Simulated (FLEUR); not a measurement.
RbAu:

```xyz
2
Lattice="4.0980 0.0000 0.0000 0.0000 4.0980 0.0000 0.0000 0.0000 4.0980" Properties=species:S:1:pos:R:3 pbc="T T T"
Au    0.0000    0.0000    0.0000
Rb    2.0490    2.0490    2.0490
```

```yaml
Program: FLEUR MaX-R8.1 (later development tree)
Task: single point
Functional: PBEsol
Potentials_or_basis: all-electron
Basis: FLAPW
Kmax: 4.1 1/bohr
k_mesh: 7 × 7 × 7
Occupations: fermi-dirac, width 0.05 eV
Spin: no spin polarisation
Gmax: 12.7 1/bohr
Muffin-tin_radii: Au 2.66, Rb 2.66 bohr
lmax: Au 10, Rb 10
lnonsphr: Au 10, Rb 10
Local_orbitals_a_species: Au 5, Rb 5
Max_iterations: 60
Mixing_factor: 0.05
Mixer: Anderson
Mixer_history: 15
```

On this cell: largest force zero by symmetry; band gap on the k mesh 1.05 eV, indirect (least direct gap 2.32 eV).

The same run follows on a disturbed copy (atoms moved at random, drawn with an rms of 0.05 Å):

```xyz
2
Lattice="4.0980 0.0000 0.0000 0.0000 4.0980 0.0000 0.0000 0.0000 4.0980" Properties=species:S:1:pos:R:3 pbc="T T T"
Au    0.0019    0.0037   -0.0042
Rb    2.0444    2.0572    2.0105
```

Task: What does the disturbed cell give?

Result: The energy moves by +0.3 meV/atom; largest force 0.033 eV/Å; band gap on the k mesh 1.05 eV, indirect (least direct gap 2.32 eV).

Forces in eV/Å, atoms in the order of the input:
```
Au  -0.006  0.004 -0.032
Rb   0.006 -0.004  0.032
```

Caveats: spin-orbit coupling is left out, which moves the levels of the heavy elements; an odd mesh through Γ misses points on the zone boundary, where band edges often lie.

Run times: of two timed runs behind this (PBEsol single point; inputs of 2 atoms), the shorter took 40 s of wall time and the longer 15 min, on one thread of AMD EPYC 9R45 (Zen 5). Launch command: `inpgen -f crystal.txt -profile fastHighL; fleur_MPI`. The hosts were shared with other jobs.
